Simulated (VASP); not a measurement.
Runs of VASP 6.6.1 on MnIn11P12 (a cell with a defect). The cell holds a defect, 24 atoms: a = 12.449 Å, b = 8.300 Å, c = 8.300 Å, α = 60.00°, β = 60.00°, γ = 60.00°. 

```csv
task,spin,fixed moment (μB),cell,gap on the mesh (eV),pressure (GPa),moment (μB),largest force (eV/Å)
single point,"collinear, ferromagnetic start",2,as given,-,0.1,2.00,(c)
relaxation of the atoms,"collinear, ferromagnetic start",-,atoms relaxed,none,-0.7,4.27,0.03
single point,"collinear, ferromagnetic start",4,as given,-,-0.5,4.00,(b)
single point,"collinear, ferromagnetic start",-,as given,none,-0.5,4.19,0.57
single point,"collinear, zero start",0,as given,-,-1.4,0.00,1.65
single point,off,-,as given,(a),-1.5,-,1.65
```

Alike in all rows: level PBEsol+U; potentials or basis VASP PAW PBE potentials, release 64 (Mn_pv, In_d, P); Mn d U = 3.5 eV; k mesh 2 × 2 × 2; cutoff (eV) 350; smearing gaussian 0.03 eV; the mesh is coarse, so values aren't converged.

Problem. Estimate the missing entries.

Solution. (a) 0.77; (b) 0.60; (c) 0.70.

Caveats: all runs use coarse meshes; the PAW data sets were made with another functional, which shifts forces and pressure a little; the U is typed as a test and isn't derived for this compound; the total moment is fixed, so each spin has its own Fermi level (some runs); spin-orbit coupling is left out, which moves the levels of the heavy elements (some runs).

A k mesh can miss the band edges, and the runs leave out spin-orbit coupling on In.

A gap of «none» marks a metal or a gap under the smearing width.

Wall time of the runs with 24 atoms in the input: PBEsol+U single point (5 runs), 4.7 to 19 min each; PBEsol+U relaxation, 30 min. They ran on 4 MPI ranks of AMD EPYC 7R13 (Zen 3). Launch command: `mpirun -np 4 vasp_std > vasp.out`. The times give a sense of scale, and aren't a controlled comparison. The hosts were shared with other jobs, which can slow a run.
